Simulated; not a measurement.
Crystal: Au.

```
CELL_PARAMETERS angstrom
0.00000 2.03500 2.03500
2.03500 0.00000 2.03500
2.03500 2.03500 0.00000
ATOMIC_POSITIONS crystal
Au 0.00000 0.00000 0.00000
```

Program: an electronic-structure code. Alike in all runs: cell as given.

Order these runs on this cell by their pressure, lowest first.
A. level LDA+U; potentials or basis all-electron LAPW, relativistic spinors; spin SOC, no magnetisation; U Au d U = 6.2 eV; k mesh 8 × 8 × 8; cutoff (eV) 268; smearing cold 0.01 eV; start of the occupations auto; double counting fll; hubbard projectors atomic; basis error allowed 0.0005 eV/atom; mesh quality coarse
B. level r2SCAN+D3(BJ)+U; potentials or basis all-electron LAPW, scalar-relativistic; spin off; U Au d U = 5 eV; k mesh 11 × 11 × 11; cutoff (eV) 249; smearing gaussian 0.05 eV; start of the occupations auto; double counting fll; hubbard projectors ortho-atomic; basis error allowed 0.001 eV/atom; mesh quality not flagged
C. level PBE; potentials or basis all-electron LAPW, scalar-relativistic; spin off; k mesh 6 × 6 × 6; cutoff (eV) 231; smearing fermi-dirac 0.03 eV; basis error allowed 0.002 eV/atom; mesh quality coarse
D. level PBE; potentials or basis all-electron LAPW, scalar-relativistic; spin off; k mesh 7 × 7 × 7; cutoff (eV) 221; smearing fermi-dirac 0.02 eV; basis error allowed 0.003 eV/atom; mesh quality coarse

A (-1.1 GPa), B (7.0 GPa), D (10.6 GPa), C (12.2 GPa).

Caveats: some runs use coarse meshes; U is the effective U less J, on atomic orbitals that reach past the spheres (some runs); U without spin polarisation on a metal has little footing (some runs); the U is typed as a test and isn't derived for this compound (some runs); the k mesh is thin for a metal, which can move the energy by tens of meV per atom (some runs); pairwise dispersion overbinds metals, which lowers pressure and volume (some runs); the dispersion damping was fitted for another functional or another form of the correction (some runs).

Time and hardware: 4 timed runs behind this took 1.6 to 53 s of wall time each, on one thread of various Arm Neoverse and Intel Xeon processors. Of these: PBE single point (2 runs), 1.6 to 3.9 s each; r2SCAN+D3(BJ)+U band structure, 14 s. Launch command of the longest: `dft run input.yaml --threads 1 --pin off --max-ram 2560MiB --backend cpu --events-out ev --progress --plain --runs-dir out`. This isn't a like-for-like benchmark. The hosts were shared, so the times are rough. The program was a development build.
